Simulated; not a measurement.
Runs of the program on Ca2AsI. Symmetry: R-3m, No. 166, trigonal system. Conventional cell: a = 4.397 Å, b = 4.397 Å, c = 22.290 Å, α = 90.00°, β = 90.00°, γ = 120.00°. Around I (site symmetry -3m) lie 6 Ca at 3.41 Å. Around As (site symmetry -3m) lie 6 Ca at 2.92 Å. Ca (site symmetry 3m) is surrounded by 3 As at 2.92 Å.

```tsv
level	spin	cell	k mesh	cutoff (eV)	smearing	gap on the mesh (eV)	pressure (GPa)	largest force (eV/Å)
r2SCAN+rVV10	SOC, no magnetisation	as given	5 × 5 × 5	500	tetrahedron	(b)	(a)	0.02
RPBE	off	as given	7 × 7 × 7	420	gaussian 0.05 eV	1.67	1.9	0.01
PBE	off	another cell of the same crystal, with 4 atoms	7 × 7 × 7	420	gaussian 0.02 eV	1.60	0.3	0.01
PBE	off	as given	7 × 7 × 7	420	gaussian 0.02 eV	1.60	0.3	0.01
```

Alike in all rows: task single point; potentials or basis built-in PAW.

Fill in the values left out.

(a) -0.8; (b) 1.87.

Caveats: odd divisions of the mesh miss points on the zone boundary, where band edges often lie, so the gap on the mesh can be too wide; spin-orbit coupling is left out, which moves the levels of the heavy elements (some runs); the PAW data sets come from PBE, with cores solved anew for the run's functional, which leaves a small shift of forces and pressure (some runs); with tetrahedron occupations forces and stress needn't match the slope of the energy (some runs).

A k mesh can miss the band edges, and rows without SOC leave out spin-orbit coupling on As, I.

Timing: 4 timed runs behind this (inputs of 4 atoms) took 9.5 s to 3.3 min of wall time each, on one thread of Intel Xeon at 2.3 GHz. Of these: RPBE single point, 9.5 s; PBE single point (2 runs), 9.5 to 10 s each. The times give a sense of scale, and aren't a controlled comparison. The hosts were shared, and the program was a development build.
